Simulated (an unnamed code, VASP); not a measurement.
Two plane-wave programs on Ti2O

```xyz
3
Lattice="2.9194 0.0000 0.0000 -1.4597 2.5283 0.0000 0.0000 0.0000 4.7130" Properties=species:S:1:pos:R:3 pbc="T T T"
Ti    0.0000    1.6855    3.3993
Ti    1.4597    0.8428    1.3137
O     0.0000    0.0000    0.0000
```

Alike in both runs: task band structure; functional PBEsol; k mesh 10 × 10 × 6; occupations fermi-dirac, width 0.05 eV; no spin polarisation.

|  | VASP | unnamed code |
| --- | --- | --- |
| version | VASP 6.6.1 | unnamed code |
| potentials or method | VASP PAW PBE potentials, release 64 (Ti_sv, O) | unnamed-code PAW |
| plane-wave cutoff (eV) | 520 | 420 |
| valence electrons in the cell | 30 | 30 |

VASP gave:

| Item | Value |
| --- | --- |
| gap on the k mesh at the Fermi level (eV) | none |
| pressure (GPa) | 4.7 |
| largest component of the traceless stress (GPa) | 3.33 |
| rms of the force components (eV/Å) | 0.604 |

Question: Which values does the unnamed code return?

Answer: gap on the k mesh at the Fermi level (eV): none; pressure (GPa): 4.4; largest component of the traceless stress (GPa): 3.31; rms of the force components (eV/Å): 0.627.

Atom by atom the forces differ by 0.022 eV/Å (rms over components). A gap of «none» marks a metal or a gap that the smearing closes.

Caveats: semilocal functionals often make such compounds metallic where correlation or magnetic order opens a gap, which also shifts bond lengths; the PAW data sets were made with another functional, which shifts forces and pressure a little (VASP); the pressure holds a Pulay correction of +0.4 GPa for the finite cutoff (unnamed code); the PAW data sets come from PBE, with cores solved anew for the run's functional, which leaves a small shift of forces and pressure (unnamed code); forces of over 1 eV/Å show positions far from the minimum, so gaps and moduli don't describe the material at rest (unnamed code).

Cost of the runs:

- unnamed code: 0.97 s of wall time on 2 threads of an AMD EPYC 9R45 (Zen 5), started by `dft run input.yaml --threads 2 --pin off --max-ram 5632MiB --backend cpu --events-out ev --progress --plain --runs-dir out`.

Each run was timed once on a host shared with other jobs, which can slow it. A run may also have computed things that aren't shown. The unnamed code was a development build. These times show the scale of the cost.
